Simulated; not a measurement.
A plane-wave DFT run (scalar-relativistic PAW potentials unless the input names others): input and command.

```yaml
crystal:
  lattice:
    - [1.4021419499, 0.0, -3.36549438]
    - [-2.1347530607, -3.6975337778, 0.0110473885]
    - [-2.1347530607, 3.6975337778, 0.0110473885]
  atoms:
    - { symbol: C, position: [0.9997761105, 0.4999253896, 0.8332587229] }
    - { symbol: C, position: [0.9997761105, 0.8332587229, 0.4999253896] }
    - { symbol: C, position: [0.9997761105, 0.1665920562, 0.1665920562] }
    - { symbol: C, position: [0.0002238895, 0.1667412771, 0.5000746104] }
    - { symbol: C, position: [0.0002238895, 0.5000746104, 0.1667412771] }
    - { symbol: C, position: [0.0002238895, 0.8334079438, 0.8334079438] }
basis:
  ecutwfc: 420
  ecutrho_ratio: 2
kpoints:
  mp_grid: { grid: [12, 8, 8] }
hamiltonian:
  xc: pbe
  dispersion: d3bj
scf:
  occupations: { method: gaussian, width: 0.01 }
  max_iter: 100
output:
  forces: true
  eigenvalues: true
  stress: true
```

```bash
dft run input.yaml --threads 1 --pin off --max-ram 2560MiB --backend cpu --events-out ev --progress --plain --runs-dir out
```

Abridged log:
```
Pseudopotentials: kind: paw
Pseudopotential: C, paw, valence charge 4, recommended cutoff 420 eV (normal)
Functional definition: PBE
Crystal: 6 atoms, lattice volume = 53.015 Å³
Basis set: ecut = 420 eV, 1029 PW (Γ), exchange–correlation on 48×60×60 points (8 copies of the dense FFT grid, shifted against one another)
Bands: 18, of which v1, the nominal top of the filled ones, is band 12 counted from 1 (11 counted from 0)
Symmetry: 12 space group operations
Space group: C2/m (ITA 12), of the structure as read, at distance tolerance 3.8e-5 Å
k-points: 222 of 768
Initial density: superposition of atomic densities (neutral atoms: chi_scale 0, normalization atom), corrected by the library's trained network
Initial wavefunctions: pseudopotential atomic-orbital guess
Functional: x = pbe(κ = 0.804, μ = 0.21951497), c = pbe(β = 0.06672455)
SCF iter   1: F=—  HF=-1506.519309 eV  |F-HF|=—  |Δ(HF+E_count)|=         —  Δρ=2.49e-3  dr2=2.72e-3  ethr=1.77e-3  ⟨swp⟩=6.4  Hψ=20950  notcnv=0
SCF iter   2: F=—  HF=-1506.519568 eV  |F-HF|=—  |Δ(HF+E_count)|=   2.59e-4  Δρ=1.03e-3  dr2=3.03e-4  ethr=1.13e-5  ⟨swp⟩=2.6  Hψ=9160  notcnv=0  defer=347
SCF iter   3: F=—  HF=-1506.519905 eV  |F-HF|=—  |Δ(HF+E_count)|=   3.37e-4  Δρ=2.04e-4  dr2=4.42e-6  ethr=1.26e-6  ⟨swp⟩=2.0  Hψ=7177  notcnv=0  defer=125
automatic band count: iteration 3 solves 17 bands in place of 18: the levels show a gap, and the empty bands left out lie too high to hold charge; the band table lists the bands solved (type scf.n_extra_bands for more)
SCF iter   4: F=—  HF=-1506.519922 eV  |F-HF|=—  |Δ(HF+E_count)|=   1.67e-5  Δρ=1.07e-5  dr2=2.44e-8  ethr=1.84e-8  ⟨swp⟩=2.0  Hψ=6692  notcnv=0  defer=125
SCF iter   5: F=-1506.519922 eV  HF=-1506.519922 eV  |F-HF|=1.76e-9  |Δ(HF+E_count)|=   7.98e-8  Δρ=1.76e-6  dr2=5.73e-10  ethr=1.02e-10  ⟨swp⟩=2.2  Hψ=6356  notcnv=0  defer=125
SCF iter   6: F=-1506.519922 eV  HF=-1506.519922 eV  |F-HF|=2.43e-11  |Δ(HF+E_count)|=   1.99e-9  Δρ=1.51e-7  dr2=5.55e-12  ethr=2.39e-12  ⟨swp⟩=2.9  Hψ=12621  notcnv=0
SCF 1 converged in 6 iterations: F = -1506.519922 eV  dr2 = 5.55e-12
SCF converged after 6 iterations
Free energy (F): -1506.519922 eV
Harris-Foulkes:  -1506.519922 eV  (|F-HF|=2.43e-11)
Internal energy: -1506.519922 eV  (E = F + TS)
E sigma→0 (E₀):  -1506.519922 eV
Fermi energy:    6.975264 eV
  E_disp       = -0.937122  (pairwise vdW)
--- Forces (eV/Å), atoms counted from 1 ---
  atom   1  C      0.00003186     0.00000000    -0.00077259
  atom   2  C      0.00003186     0.00000000    -0.00077259
  atom   3  C      0.00003186     0.00000000    -0.00077259
  atom   4  C     -0.00003186     0.00000000     0.00077259
  atom   5  C     -0.00003186     0.00000000     0.00077259
  atom   6  C     -0.00003186     0.00000000     0.00077259
--- Stress (GPa, compression-positive) ---
        0.154361       0.000000      -0.004532
        0.000000       0.155621       0.000000
       -0.004532       0.000000       0.149859
  P = ⅓ Tr σ = 0.1533 GPa (1.533 kbar)
```

Find the fault.

The fault is a density cutoff too low for products of the waves, which reach up to 4 times the waves' cutoff (basis.ecutrho_ratio: not typed → 2, the first being the value of the sound run). Setting it back cures it. The log, from which this was withheld above, says: «Warning: basis.ecutrho_ratio = 2 (ecutrho = 840 eV) is below the records' recommended 1680 eV» «settings of this run that can trade accuracy for cost: basis.ecutrho_ratio < 4. Do not mix this run's numbers with those of runs without the same settings; the input reference describes each key» The run converged all the same, with an energy at zero smearing 1.60 meV/atom below the reference's, pressure 0.15 GPa, largest force 0.001 eV/Å, gap on the mesh 0.65 eV, so convergence alone doesn't show that an input is right. A reference run on usual settings, whose relaxation ended at this geometry, converged, and the end of its own relaxation has pressure -0.01 GPa, largest force 0.002 eV/Å, gap on the mesh 0.65 eV.

The run took 8.5 s on 1 thread of Intel(R) Xeon(R) 6975P-C (Granite Rapids) (shared host), peak memory 0.49 GiB.